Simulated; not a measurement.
Input file:

```yaml
crystal:
  lattice:
    - [3.1266161709, 0.0, 0.0]
    - [-1.5633080855, 2.7077290319, 0.0]
    - [0.0, 0.0, 4.5642790803]
  atoms:
    - { symbol: Mg, position: [0.0, 0.0, 0.0] }
    - { symbol: H, position: [0.3333333333, 0.6666666667, 0.4358464898] }
    - { symbol: H, position: [0.6666666667, 0.3333333333, 0.5641535102] }
    - { symbol: O, position: [0.3333333333, 0.6666666667, 0.2257283791] }
    - { symbol: O, position: [0.6666666667, 0.3333333333, 0.7742716209] }
basis:
  ecutwfc: 420
kpoints:
  mp_grid: { grid: [9, 9, 6] }
hamiltonian:
  xc: pbe
  dispersion: d3bj
scf:
  occupations: { method: gaussian, width: 0.02 }
output:
  forces: true
  stress: true
  eigenvalues: true
  write_density: true
  write_potential: true
  elf: true
  volumetric_format: npy
relax:
  adjacent_minimum: "off"
  f_tol: 0.01
  max_steps: 30
  cell: { stress_tol: 0.1, fix: [volume] }
```

Run as
```bash
dft run input.yaml --threads 1 --pin off --max-ram 2560MiB --backend cpu --events-out ev --progress --plain --runs-dir out
```

Computed with DFT PBE+D3(BJ), scalar-relativistic, plane waves, PAW.

From the run's log, abridged (iterations and final results):

```
SCF iter   1: F=—  HF=-3094.707048 eV  |F-HF|=—  |Δ(HF+E_count)|=         —  Δρ=1.38e-3  dr2=4.52e-4  ethr=1.77e-3  ⟨swp⟩=6.5  Hψ=5510  notcnv=0
SCF iter   2: F=—  HF=-3094.706959 eV  |F-HF|=—  |Δ(HF+E_count)|=   8.87e-5  Δρ=7.61e-4  dr2=1.01e-4  ethr=1.89e-6  ⟨swp⟩=2.3  Hψ=2555  notcnv=0  defer=39
SCF iter   3: F=—  HF=-3094.706685 eV  |F-HF|=—  |Δ(HF+E_count)|=   2.74e-4  Δρ=3.23e-4  dr2=2.64e-5  ethr=4.19e-7  ⟨swp⟩=2.0  Hψ=1550  notcnv=0  defer=39
SCF iter   4: F=—  HF=-3094.706636 eV  |F-HF|=—  |Δ(HF+E_count)|=   4.91e-5  Δρ=9.38e-5  dr2=1.65e-6  ethr=1.10e-7  ⟨swp⟩=2.0  Hψ=1488  notcnv=0  defer=39
SCF iter   5: F=—  HF=-3094.706635 eV  |F-HF|=—  |Δ(HF+E_count)|=   5.16e-7  Δρ=3.66e-5  dr2=1.58e-7  ethr=6.88e-9  ⟨swp⟩=2.0  Hψ=1674  notcnv=0  defer=39
SCF iter   6: F=-3094.706635 eV  HF=-3094.706635 eV  |F-HF|=8.41e-9  |Δ(HF+E_count)|=   8.97e-8  Δρ=5.50e-6  dr2=4.20e-9  ethr=4.17e-10  ⟨swp⟩=11.6  Hψ=7618  notcnv=0
SCF 1 converged in 6 iterations: F = -3094.706635 eV  dr2 = 4.20e-9
relax step   1: F+E_penalty+E_count = -3094.70663537 eV  Δ(F+E_penalty+E_count) = +0.000e0 eV  max|allowed force component| = 4.731e-1 eV/Å  Δτ_max = 0.0000 Å  P = +4.039 GPa  Ω = 38.641 Å³  fix = [volume]  reactions: volume +4.039 GPa (6 SCF iters, dr2 threshold 1.00e-7 eV, accepted)
Initial density: handed on by an earlier stage of this run
Initial wavefunctions: those handed on with the density
SCF iter   1: F=—  HF=-3094.714360 eV  |F-HF|=—  |Δ(HF+E_count)|=         —  Δρ=5.03e-3  dr2=3.53e-3  ethr=1.53e-5  ⟨swp⟩=1.0  Hψ=5479  notcnv=0
SCF iter   2: F=—  HF=-3094.714010 eV  |F-HF|=—  |Δ(HF+E_count)|=   3.50e-4  Δρ=2.37e-3  dr2=6.02e-4  ethr=1.47e-5  ⟨swp⟩=2.0  Hψ=1738  notcnv=0
SCF iter   3: F=—  HF=-3094.713990 eV  |F-HF|=—  |Δ(HF+E_count)|=   2.01e-5  Δρ=1.17e-3  dr2=1.09e-4  ethr=2.51e-6  ⟨swp⟩=2.0  Hψ=1439  notcnv=0
SCF iter   4: F=—  HF=-3094.714027 eV  |F-HF|=—  |Δ(HF+E_count)|=   3.77e-5  Δρ=5.11e-4  dr2=2.22e-5  ethr=4.55e-7  ⟨swp⟩=1.0  Hψ=1054  notcnv=0
SCF iter   5: F=—  HF=-3094.714033 eV  |F-HF|=—  |Δ(HF+E_count)|=   5.75e-6  Δρ=1.16e-4  dr2=1.04e-6  ethr=9.24e-8  ⟨swp⟩=1.3  Hψ=1179  notcnv=0
SCF iter   6: F=-3094.714034 eV  HF=-3094.714034 eV  |F-HF|=7.97e-9  |Δ(HF+E_count)|=   6.80e-7  Δρ=1.32e-5  dr2=1.61e-8  ethr=2.08e-9  ⟨swp⟩=10.0  Hψ=7476  notcnv=0
SCF 2 converged in 6 iterations: F = -3094.714034 eV  dr2 = 1.61e-8
relax step   2: F+E_penalty+E_count = -3094.71403382 eV  Δ(F+E_penalty+E_count) = -7.398e-3 eV  max|allowed force component| = 1.378e-1 eV/Å  Δτ_max = 0.0206 Å  P = +2.478 GPa  Ω = 38.641 Å³  energy of the carried Pulay correction = +6.373e-17 eV  fix = [volume]  reactions: volume +2.478 GPa (6 SCF iters, dr2 threshold 5.00e-7 eV, accepted)
SCF iter   1: F=—  HF=-3094.715022 eV  |F-HF|=—  |Δ(HF+E_count)|=         —  Δρ=2.58e-3  dr2=9.19e-4  ethr=4.33e-6  ⟨swp⟩=2.1  Hψ=6203  notcnv=0
SCF iter   2: F=—  HF=-3094.714992 eV  |F-HF|=—  |Δ(HF+E_count)|=   3.05e-5  Δρ=1.22e-3  dr2=1.62e-4  ethr=3.83e-6  ⟨swp⟩=2.0  Hψ=1721  notcnv=0
SCF iter   3: F=—  HF=-3094.715010 eV  |F-HF|=—  |Δ(HF+E_count)|=   1.84e-5  Δρ=5.96e-4  dr2=3.17e-5  ethr=6.74e-7  ⟨swp⟩=2.0  Hψ=1429  notcnv=0
SCF iter   4: F=—  HF=-3094.715024 eV  |F-HF|=—  |Δ(HF+E_count)|=   1.34e-5  Δρ=1.14e-4  dr2=1.11e-6  ethr=1.32e-7  ⟨swp⟩=2.0  Hψ=1441  notcnv=0
SCF iter   5: F=-3094.715025 eV  HF=-3094.715025 eV  |F-HF|=4.67e-8  |Δ(HF+E_count)|=   9.38e-7  Δρ=1.73e-5  dr2=4.19e-8  ethr=2.08e-9  ⟨swp⟩=10.3  Hψ=7796  notcnv=0
SCF 3 converged in 5 iterations: F = -3094.715025 eV  dr2 = 4.19e-8
relax step   3: F+E_penalty+E_count = -3094.71502458 eV  Δ(F+E_penalty+E_count) = -9.908e-4 eV  max|allowed force component| = 4.175e-3 eV/Å  Δτ_max = 0.0123 Å  P = +1.779 GPa  Ω = 38.641 Å³  energy of the carried Pulay correction = -9.559e-17 eV  fix = [volume]  reactions: volume +1.779 GPa (5 SCF iters, dr2 threshold 5.00e-7 eV, accepted)
Initial wavefunctions: pseudopotential atomic-orbital guess (no wavefunctions were taken with the density)
SCF iter   1: F=—  HF=-3094.715166 eV  |F-HF|=—  |Δ(HF+E_count)|=         —  Δρ=1.48e-4  dr2=3.56e-7  ethr=5.47e-8  ⟨swp⟩=4.3  Hψ=8602  notcnv=0
SCF iter   2: F=—  HF=-3094.715256 eV  |F-HF|=—  |Δ(HF+E_count)|=   8.99e-5  Δρ=7.40e-5  dr2=8.74e-8  ethr=1.48e-9  ⟨swp⟩=2.5  Hψ=1625  notcnv=0
SCF iter   3: F=—  HF=-3094.715284 eV  |F-HF|=—  |Δ(HF+E_count)|=   2.78e-5  Δρ=9.67e-6  dr2=2.47e-8  ethr=3.64e-10  ⟨swp⟩=2.0  Hψ=1550  notcnv=0
SCF iter   4: F=-3094.715284 eV  HF=-3094.715284 eV  |F-HF|=3.60e-9  |Δ(HF+E_count)|=   3.46e-8  Δρ=1.37e-6  dr2=1.58e-10  ethr=1.00e-12  ⟨swp⟩=6.0  Hψ=5974  notcnv=0
SCF 4 converged in 4 iterations: F = -3094.715284 eV  dr2 = 1.58e-10
Basis set: ecut = 420 eV, 747 PW (Γ), exchange–correlation on 48×48×64 points (8 copies of the dense FFT grid, shifted against one another)
SCF iter   1: F=—  HF=-3094.715270 eV  |F-HF|=—  |Δ(HF+E_count)|=         —  Δρ=4.60e-4  dr2=2.80e-5  ethr=1.36e-7  ⟨swp⟩=2.0  Hψ=5999  notcnv=0
SCF iter   2: F=—  HF=-3094.715277 eV  |F-HF|=—  |Δ(HF+E_count)|=   6.67e-6  Δρ=2.16e-4  dr2=4.85e-6  ethr=1.17e-7  ⟨swp⟩=2.0  Hψ=1380  notcnv=0
SCF iter   3: F=—  HF=-3094.715278 eV  |F-HF|=—  |Δ(HF+E_count)|=   1.42e-6  Δρ=1.02e-4  dr2=1.16e-6  ethr=2.02e-8  ⟨swp⟩=2.0  Hψ=1460  notcnv=0
SCF iter   4: F=-3094.715279 eV  HF=-3094.715279 eV  |F-HF|=5.96e-9  |Δ(HF+E_count)|=   4.54e-7  Δρ=1.65e-5  dr2=3.89e-8  ethr=2.00e-10  ⟨swp⟩=7.2  Hψ=6737  notcnv=0
SCF 5 converged in 4 iterations: F = -3094.715279 eV  dr2 = 3.89e-8
relax step   5: F+E_penalty+E_count = -3094.71527855 eV  Δ(F+E_penalty+E_count) = +5.726e-6 eV  max|allowed force component| = 2.582e-4 eV/Å  Δτ_max = 0.0023 Å  P = +1.707 GPa  Ω = 38.641 Å³  energy of the carried Pulay correction = -5.060e-5 eV  fix = [volume]  reactions: volume +1.707 GPa (4 SCF iters, dr2 threshold 4.81e-8 eV, accepted)
SCF iter   1: F=—  HF=-3094.715277 eV  |F-HF|=—  |Δ(HF+E_count)|=         —  Δρ=9.53e-5  dr2=1.17e-7  ethr=6.26e-8  ⟨swp⟩=4.5  Hψ=8613  notcnv=0
SCF iter   2: F=—  HF=-3094.715324 eV  |F-HF|=—  |Δ(HF+E_count)|=   4.77e-5  Δρ=4.76e-5  dr2=2.74e-8  ethr=4.86e-10  ⟨swp⟩=2.0  Hψ=1592  notcnv=0
SCF iter   3: F=—  HF=-3094.715337 eV  |F-HF|=—  |Δ(HF+E_count)|=   1.23e-5  Δρ=1.65e-5  dr2=7.60e-9  ethr=1.14e-10  ⟨swp⟩=2.0  Hψ=1423  notcnv=0
SCF iter   4: F=-3094.715338 eV  HF=-3094.715338 eV  |F-HF|=1.98e-9  |Δ(HF+E_count)|=   1.57e-6  Δρ=7.77e-7  dr2=1.12e-10  ethr=1.00e-12  ⟨swp⟩=5.9  Hψ=5780  notcnv=0
SCF 6 converged in 4 iterations: F = -3094.715338 eV  dr2 = 1.12e-10
SCF converged after 4 iterations
Free energy (F): -3094.715338 eV
Harris-Foulkes:  -3094.715338 eV  (|F-HF|=1.98e-9)
Internal energy: -3094.715338 eV  (E = F + TS)
E sigma→0 (E₀):  -3094.715338 eV
Fermi energy:    6.096650 eV
--- Per-component energies (eV) ---
  E_band       = -385.924480
  E_kinetic    = 460.089163
  E_local      = -2407.953558  (includes V_loc(G=0)·N_el)
  E_nonlocal   = 194.775828
  E_hartree    = 859.922212
  E_xc         = -196.413734
  E_vxc        = -251.386948  (∫ρ·V_xc dr)
  E_paw        = -610.472656  (= ΣΔE_a)
  E_vpaw       = -101.296320  (= ΣTr[D̂ρ^β])
  E_aug_tail   = 0.002615  (compensation charges beyond the density's cutoff)
  E_ewald      = -1394.003068
  E_disp       = -0.662140  (pairwise vdW)
  E_smearing   =  0.000000  (= −TS)
--- Forces (eV/Å), atoms counted from 1 ---
  atom   1  Mg     0.00000000     0.00000000     0.00000000
  atom   2  H      0.00000000     0.00000000     0.00020780
  atom   3  H      0.00000000     0.00000000    -0.00020780
  atom   4  O      0.00000000     0.00000000     0.00017415
  atom   5  O      0.00000000     0.00000000    -0.00017415
--- Stress (GPa, compression-positive) ---
        1.713791       0.000000       0.000000
        0.000000       1.713791       0.000000
        0.000000       0.000000       1.696146
  P = ⅓ Tr σ = 1.7079 GPa (17.079 kbar)
--- Band table (eV; the first three rows and the last of 62) ---
  k-point 0: bands = ["-68.0729", "-34.8425", "-34.8110", "-34.8110", "-14.6442", "-13.1528", "-3.1833", "0.5952", "2.9978", "2.9978", "3.7600", "3.7600", "8.4332", "12.0277", "17.0378", "18.7911", "20.8138"]
  k-point 1: bands = ["-68.0729", "-34.8426", "-34.8110", "-34.8110", "-14.5633", "-13.2678", "-2.9680", "0.2787", "3.0376", "3.0376", "3.7182", "3.7182", "8.8183", "12.1745", "16.6438", "18.3299", "20.6157"]
  k-point 2: bands = ["-68.0729", "-34.8428", "-34.8110", "-34.8110", "-14.3397", "-13.5584", "-2.3906", "-0.4785", "3.1364", "3.1364", "3.6141", "3.6141", "9.6984", "12.4005", "16.0177", "17.2983", "20.4195"]
  k-point 61: bands = ["-68.0696", "-34.8388", "-34.8388", "-34.8341", "-13.4816", "-13.4816", "-1.6287", "-1.6287", "1.4854", "1.8947", "2.5157", "2.5157", "13.7972", "13.7972", "14.4977", "16.7618", "17.1054"]
--- Relaxed structure (4 steps of the walk, 4 accepted, 2 SCFs on fresh bases) ---
  F+E_penalty+E_count = -3094.71533836 eV   max|allowed force component| = 2.078e-4 eV/Å   (the final SCF, on the basis selected at the relaxed cell)
  cell:  # Å, volume = 38.6413 Å³
    - [3.13854007, 0.0, 0.0]
    - [-1.56927003, 2.71805543, 0.0]
    - [0.0, 0.0, 4.52966385]
  atoms:
    - { symbol: Mg, position: [0.0, 0.0, 0.0] }
    - { symbol: H, position: [0.33333333, 0.66666666, 0.44356093] }
    - { symbol: H, position: [0.66666666, 0.33333333, 0.55643906] }
    - { symbol: O, position: [0.33333333, 0.66666666, 0.22965581] }
    - { symbol: O, position: [0.66666666, 0.33333333, 0.77034418] }
```

The relaxation met its thresholds.

It took 15 s on 1 thread of Arm Neoverse V1 (shared host), peak memory 0.33 GiB.